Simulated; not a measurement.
Runs of the program on CuO (Tenorite). Symmetry: C2/c, No. 15, monoclinic system. The conventional cell has a = 4.684 Å, b = 3.423 Å, c = 5.129 Å, α = 90.00°, β = 99.54°, γ = 90.00°. Cu (site symmetry -1) has 4 O at 1.95 to 1.96 Å as nearest neighbours. Around O (site symmetry 2) lie 4 Cu at 1.95 to 1.96 Å.

```tsv
task	level	potentials or basis	cell	k mesh	cutoff (eV)	points for each segment of the path	gap on the mesh (eV)	pressure (GPa)	largest force (eV/Å)
single point	PBE	built-in PAW	as given	13 × 13 × 7	420	-	none	5.7	0.27
relaxation of cell and atoms	PBE+D4	built-in PAW	relaxed	10 × 10 × 5	420	-	-	0.0	-
band structure	BPBE	built-in PAW	as given	10 × 10 × 5	420	14	none	5.2	0.27
band structure	PBE	built-in PAW earlier set	as given	10 × 10 × 5	930	14	none	5.7	(a)
```

Alike in all rows: no spin polarisation; smearing fermi-dirac 0.05 eV.

Task: Estimate the missing entries.

Result: (a) 0.26.

Caveats: the run has no spin polarisation; semilocal functionals often make such compounds metallic where correlation or magnetic order opens a gap, which also shifts bond lengths (some runs); the plane-wave basis is chosen anew once the cell has moved, so the energies of steps on either side of that aren't comparable (some runs); the PAW data sets come from PBE, with cores solved anew for the run's functional, which leaves a small shift of forces and pressure (some runs).

A gap of «none» marks a metal or a gap under the smearing width.

Wall time of the runs with 4 atoms in the input: BPBE band structure, 23 s; PBE single point, 27 s; PBE band structure, 68 s; PBE+D4 cell relaxation, 5.6 min. They ran on 2 threads of Intel Xeon at 2.5 GHz (Skylake/Cascade Lake). Each time covers all that its run computed. The hosts were shared with other jobs. The program was a development build.
